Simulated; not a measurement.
# Li2Se under changes of volume

One of the cells (18.045 Å³/atom); the others are scaled copies at fixed shape and fractional positions:

```
Se Li
1.0
     0.00000    3.00250    3.00250
     3.00250    0.00000    3.00250
     3.00250    3.00250    0.00000
Se Li
1 2
Direct
  0.00000 0.00000 0.00000
  0.75000 0.75000 0.75000
  0.25000 0.25000 0.25000
```

* Program: an electronic-structure code
* Functional: PBEsol
* Potentials or basis: all-electron LAPW, scalar-relativistic
* Cutoff: 167 eV (chosen from the basis error)
* Basis error allowed: 0.001 eV/atom
* k mesh: 8 × 8 × 8
* Occupations: fermi-dirac, width 0.05 eV
* Spin: no spin polarisation

```csv
volume (Å³/atom),energy over the lowest point (meV/atom),pressure (GPa),gap on the mesh (eV)
16.962,1.72,1.2,2.79
17.323,0.00,0.4,2.81
17.684,0.00,-0.4,2.82
18.045,1.55,-1.0,2.84
18.406,4.51,-1.6,2.86
18.767,?,?,?
19.128,14.11,-2.6,2.88
```

Question: What does the run at 18.767 Å³/atom give?

Answer: Energy over the lowest point 8.73 meV/atom; pressure -2.1 GPa; gap on the mesh 2.87 eV.

Worked out: A Birch-Murnaghan fit of order 3 (a polynomial in V^(-2/3)) to the other rows has its minimum at 17.50 Å³/atom with B0 = V·E''(V) = 35 GPa and B' = 3.9. It gives 8.74 meV/atom at 18.767 Å³/atom, against the run's 8.73, and -dE/dV = -2.1 GPa, against -2.1. A straight line through the other rows of the gap, of slope 0.764 eV per unit of ln V, gives 2.87 eV, against the run's 2.87.

Energies are extrapolated to zero smearing.

A mesh can miss the band edges. Spin-orbit coupling on Se is left out.

Cost: 7 timed runs behind this (PBEsol single point; inputs of 3 atoms) took 2.1 to 2.2 s of wall time each (median 2.2 s), on 2 threads of Arm Neoverse V2. Launch command: `dft run input.yaml --threads 2 --pin off --max-ram 8192MiB --backend cpu --events-out ev --progress --plain --runs-dir out`. The hosts were shared with other jobs. The program was a development build.
